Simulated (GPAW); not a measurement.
# NbRu (Pm-3m) in GPAW: notebook, part 2 of 2

GPAW 26.7.0. Earlier steps stand in the parts before.

## 4. Optical spectrum, PBE

This run uses another cell than the first one, of 16.79 Å³/atom, 1.083 times its volume.

run.py

```python
from ase.dft.bandgap import bandgap
from ase.io import read, write
from gpaw import GPAW, PW
from gpaw.response.df import DielectricFunction

atoms = read('POSCAR')

calc = GPAW(mode=PW(500),
            xc='PBE',
            kpts={'size': (7, 7, 7), 'gamma': True},
            occupations={'name': 'fermi-dirac', 'width': 0.05},
            nbands=28,
            convergence={'density': 1e-06},
            maxiter=150,
            txt='gpaw.txt')
atoms.calc = calc
energy = atoms.get_potential_energy()
calc.write('gs.gpw')
write('result.traj', atoms)
print(f'Energy: {energy:.6f} eV')
print('Fermi level:', round(calc.get_fermi_level(), 4), 'eV')
print(f'Gap: {bandgap(calc)[0]:.4f} eV, direct: {bandgap(calc, direct=True)[0]:.4f} eV')

dense = calc.fixed_density(kpts={'size': (21, 21, 21), 'gamma': True},
                           nbands=41, convergence={'bands': 35, 'eigenstates': 1e-7},
                           update_fermi_level=True, txt='dense.txt')
dense.write('dense.gpw', mode='all')

df = DielectricFunction('dense.gpw', frequencies={'type': 'nonlinear', 'domega0': 0.05, 'omega2': 10},
                        eta=0.1, ecut=50, nbands=35, rate='eta', txt='df.txt')
for direction in ['x']:
    df.get_dielectric_function(xc='RPA', direction=direction, filename=f'df_{direction}.csv')
```

POSCAR

```
NbRu
1.0
    3.2258995418      0.0000000000      0.0000000000
    0.0000000000      3.2258995418      0.0000000000
    0.0000000000      0.0000000000      3.2258995418
Ru Nb
1 1
Direct
    0.5000000000      0.5000000000      0.5000000000
    0.0000000000      0.0000000000      0.0000000000
```

Potentials or basis: GPAW PAW data sets (gpaw-data 1.2.1), pw.

The run is started by

```bash
> OMP_NUM_THREADS=1 python run.py
```

gpaw.txt:

```text
__  _  _
 | _ |_)|_||  |
 |__||  | ||/\| - 26.7.0

Input parameters:
  mode=PW(ecut=500.0),
  convergence={'density': 1e-06},
  kpts=MonkhorstPack(size=(7, 7, 7), gamma=True),
  maxiter=150,
  nbands=28,
  occupations=Occupations(name='fermi-dirac', width=0.05),
  xc=XC(name='PBE')

Diagonalizing LCAO Hamiltonian
Converting LCAO to pw mode
   .-------.
  /|       |
 * |       |
 | |  Ru   |
 | .-------.
 |/       /
 Nb------*

Atoms  # Å, Bohr magnetons
|   | symbol |        x |        y |        z |    initial magnetic moments |
|---|--------|----------|----------|----------|-----------------------------|
| 0 |     Ru | 1.612950 | 1.612950 | 1.612950 | ( 0.0000,  0.0000,  0.0000) |
| 1 |     Nb | 0.000000 | 0.000000 | 0.000000 | ( 0.0000,  0.0000,  0.0000) |

Unit cell  # Å
| periodic |        x |        y |        z |  lengths |    angles |
|----------|----------|----------|----------|----------|-----------|
|      yes | 3.225900 | 0.000000 | 0.000000 | 3.225900 | 90.000000 |
|      yes | 0.000000 | 3.225900 | 0.000000 | 3.225900 | 90.000000 |
|      yes | 0.000000 | 0.000000 | 3.225900 | 3.225900 | 90.000000 |

Number of symmetries: 48
Symmetry operations  # r_c * U_cc + t_c -> r_c
|    | kind |            matrix            |
|----|------|------------------------------|
|  0 |  E   |  1, 0, 0,  0, 1, 0,  0, 0, 1 |
|  1 |  σ   |  1, 0, 0,  0, 1, 0,  0, 0,-1 |
|  2 |  σ   |  1, 0, 0,  0, 0, 1,  0, 1, 0 |
|  3 |  C4  |  1, 0, 0,  0, 0, 1,  0,-1, 0 |
|  4 |  C4  |  1, 0, 0,  0, 0,-1,  0, 1, 0 |
|  5 |  σ   |  1, 0, 0,  0, 0,-1,  0,-1, 0 |
|  6 |  σ   |  1, 0, 0,  0,-1, 0,  0, 0, 1 |
|  7 |  C2  |  1, 0, 0,  0,-1, 0,  0, 0,-1 |
|  8 |  σ   |  0, 1, 0,  1, 0, 0,  0, 0, 1 |
|  9 |  C2  |  0, 1, 0,  1, 0, 0,  0, 0,-1 |
| 10 |  C3  |  0, 1, 0,  0, 0, 1,  1, 0, 0 |
| 11 |  S6  |  0, 1, 0,  0, 0, 1, -1, 0, 0 |
| 12 |  S6  |  0, 1, 0,  0, 0,-1,  1, 0, 0 |
| 13 |  C3  |  0, 1, 0,  0, 0,-1, -1, 0, 0 |
| 14 |  C4  |  0, 1, 0, -1, 0, 0,  0, 0, 1 |
| 15 |  S4  |  0, 1, 0, -1, 0, 0,  0, 0,-1 |
| 16 |  C3  |  0, 0, 1,  1, 0, 0,  0, 1, 0 |
| 17 |  S6  |  0, 0, 1,  1, 0, 0,  0,-1, 0 |
| 18 |  σ   |  0, 0, 1,  0, 1, 0,  1, 0, 0 |
| 19 |  C4  |  0, 0, 1,  0, 1, 0, -1, 0, 0 |
| 20 |  C2  |  0, 0, 1,  0,-1, 0,  1, 0, 0 |
| 21 |  S4  |  0, 0, 1,  0,-1, 0, -1, 0, 0 |
| 22 |  S6  |  0, 0, 1, -1, 0, 0,  0, 1, 0 |
| 23 |  C3  |  0, 0, 1, -1, 0, 0,  0,-1, 0 |
| 24 |  S6  |  0, 0,-1,  1, 0, 0,  0, 1, 0 |
| 25 |  C3  |  0, 0,-1,  1, 0, 0,  0,-1, 0 |
| 26 |  C4  |  0, 0,-1,  0, 1, 0,  1, 0, 0 |
| 27 |  σ   |  0, 0,-1,  0, 1, 0, -1, 0, 0 |
| 28 |  S4  |  0, 0,-1,  0,-1, 0,  1, 0, 0 |
| 29 |  C2  |  0, 0,-1,  0,-1, 0, -1, 0, 0 |
| 30 |  C3  |  0, 0,-1, -1, 0, 0,  0, 1, 0 |
| 31 |  S6  |  0, 0,-1, -1, 0, 0,  0,-1, 0 |
[... 88 lines left out ...]

  Nb:
    name:    Niobium
    Z:       41.0
    valence: 13
    core:    28
    charge:  0.0  # [|e|]
    compensation charges:
      type: gauss
      rc: 0.40  # [Å]
      lmax: 2
    cutoffs:
      filter: 2.35  # [Å]
      core: 1.51  # [Å]
    projectors
    | kind |    occ | energy [eV] | rcut [Å] |
    |------|--------|-------------|----------|
    |   4s |  2.000 |     -58.361 |    1.323 |
    |   5s |  1.000 |      -3.980 |    1.323 |
    |   4p |  6.000 |     -34.526 |    1.323 |
    |   5p |  0.000 |      -1.111 |    1.323 |
    |   4d |  4.000 |      -3.041 |    1.244 |
    |    d |        |      24.171 |    1.244 |

    Using partial waves for Nb as LCAO basis

Reference energy: -227151.272772  # eV

eigensolver:
  PPCG
  Converge bands: occupied
  niter=2

density mixing:
  MSR1-Mixer
  Pratt-step length: 0.05
  Maximum mixing coefficient: 0.75
  Old densities: 10
  SVD Regularization: 0.005
  Good broyden scale: 1.0
  Trust region scale: 1.0
  Backstep threshold: 4.0
  History deletion threshold: 6.0
  Fourier metric: weight=20.0, sigma=0.015

occupation numbers:
  Fermi-Dirac:
    width: 0.0500  # eV

poisson solver:
  ecut: 4000.0  # eV

xc functional:
  name: PBE with 2 nearest neighbor stencil

convergence criteria:
- Maximum integral of absolute [dens]ity change: 1e-06 electrons / valence electron
- Maximum [total energy] change in last 3 cyles: 0.0005 eV / valence electron
- Maximum integral of absolute [eigenst]ate change: 4e-08 eV^2 / valence electron
maximum number of iterations: 150

SCF iterations
|iter     | |      energy | eigst |  dens |
|---------|-|-------------|-------|-------|
|iter:   1| |  -21.641537 | +0.08 |       |
|iter:   2| |  -21.361481 | -2.57 | -1.03 |
|iter:   3| |  -20.112700 | -1.45 | -1.07 |
|iter:   4| |  -20.121628 | -3.34 | -1.89 |
|iter:   5| |  -20.112953c| -3.85 | -1.93 |
|iter:   6| |  -20.110131c| -3.92 | -2.14 |
|iter:   7| |  -20.110145c| -6.01 | -3.46 |
|iter:   8| |  -20.110162c| -6.68 | -3.74 |
|iter:   9| |  -20.110163c| -8.05c| -4.98 |
|iter:  10| |  -20.110163c| -8.51c| -5.43 |
|iter:  11| |  -20.110163c| -9.33c| -6.23c|

Converged in 11 steps
Energy contributions relative to reference atoms: (reference = -227151.272772)

Energy contributions:
  Kinetic:         -12.624474
  Coulomb:           2.129390
  Zero:             -0.220332
  External:          0.000000
  Xc:               -9.382831
  Entropy:          -0.023832
  Spinorbit:         0.000000
  ----------------------------
  Free energy:     -20.122079
  Extrapolated:    -20.110163

dipole moment: (-11.824159, -11.824159, -11.824159)  # |e|*Ang

Fermi level: 12.007
Eigenvalues  # (at kpt = [0.000, 0.000, 0.000])
| band index |      eig [eV] | occ [0-2] |
|------------|---------------|-----------|
|          0 |       -60.983 |     2.000 |
|        ... |               |           |
|          6 |       -19.553 |     2.000 |
|          7 |       -19.553 |     2.000 |
|          8 |         4.712 |     2.000 |
|          9 |         6.737 |     2.000 |
|         10 |         6.737 |     2.000 |
|         11 |         9.897 |     2.000 |
[... 8 lines left out ...]
|         20 |        20.140 |     0.000 |
|         21 |        20.140 |     0.000 |
|        ... |               |           |
|         27 |        30.332 |     0.000 |

No gap
No difference between direct/indirect transitions
# Writing to gs.gpw (mode='')
```

df.txt:

```text
NonLinearFrequencyDescriptor(from 0.000 to 107.066 eV, 395 points)
NonLinearFrequencyDescriptor(from 0.000 to 107.066 eV, 395 points)

Calculating chi0 body with:
    Ground state adapter containing:
    Number of spins: 1
    Number of kpoints: 9261
    Number of irreducible kpoints: 286
    Number of completely occupied states: 12
    Number of partially occupied states: 17

    Linear response parametrization:
[... 44 lines left out ...]
    Number of spins: 1
    Number of kpoints: 9261
    Number of irreducible kpoints: 286
    Number of completely occupied states: 12
    Number of partially occupied states: 17

Symmetries of q_c:
    Direct symmetries (Uq -> q): 48
    Indirect symmetries (TUq -> q): 0
In total 48 allowed symmetries.

Integral kind: intraband
Plasma frequency:
[[5.33-0.j 0.  +0.j 0.  +0.j]
 [0.  -0.j 5.33-0.j 0.  +0.j]
 [0.  +0.j 0.  +0.j 5.33-0.j]]

Finished calculating chi0
```

Run time: 4.4 min. Hardware: 1 thread of Arm Neoverse V1, shared host; peak memory 0.53 GiB.

What came out:

```
Free energy            : -20.1221 eV
Band gap on the k mesh : none (metal or under the smearing width)
```

Dielectric function (mean over the directions given):
```tsv
energy (eV)	real part	imaginary part
0.41	-118.75	185.90
0.77	-35.54	46.37
1.26	-3.77	27.10
1.77	9.33	24.99
2.30	-0.69	30.75
2.79	-3.24	21.77
3.17	-1.46	21.02
3.69	-6.79	19.93
4.16	-4.45	16.19
4.65	-8.63	14.35
5.16	-9.71	10.07
5.68	-7.32	5.98
6.07	-6.17	5.35
6.55	-5.98	4.24
7.04	-4.77	2.51
7.55	-3.35	1.80
8.07	-2.37	1.92
8.43	-2.10	1.64
8.89	-1.53	1.28
9.47	-0.35	1.38
9.96	-0.27	1.90
10.46	-0.13	2.20
10.88	-0.16	2.10
11.31	-0.46	2.18
11.85	-0.44	2.30
12.30	-0.40	2.09
12.77	-0.49	2.02
13.36	-0.36	1.88
13.72	-0.54	1.69
14.22	-0.36	1.64
14.73	-0.24	1.34
15.26	-0.20	1.40
15.80	-0.10	1.69
16.36	-0.45	1.31
16.78	-0.22	1.15
17.36	-0.17	1.55
17.96	-0.57	1.24
18.58	-0.45	0.83
19.22	-0.31	0.69
19.87	-0.08	0.59
```

Caveat: the intraband term hangs on this k mesh; the long-wavelength limit can be off by several per cent where d states take part; independent-particle spectra lack excitons.

## 5. The runs side by side

```csv
cell,gap on the mesh (eV)
"Pm-3m, 15.49 Å³/atom",none
"Pm-3m, 16.14 Å³/atom",none
"Pm-3m, 16.79 Å³/atom",none
```

Alike in all rows: task optical spectrum; level PBE; potentials or basis GPAW PAW data sets (gpaw-data 1.2.1), pw; no spin polarisation; k mesh 7 × 7 × 7; cutoff (eV) 500; smearing fermi-dirac 0.05 eV.

Every run on the cell as given and a fine mesh finds a metal.

Caveats: the intraband term hangs on this k mesh; the long-wavelength limit can be off by several per cent where d states take part; independent-particle spectra lack excitons.

Absolute energies hang on the potentials; compare differences alone.
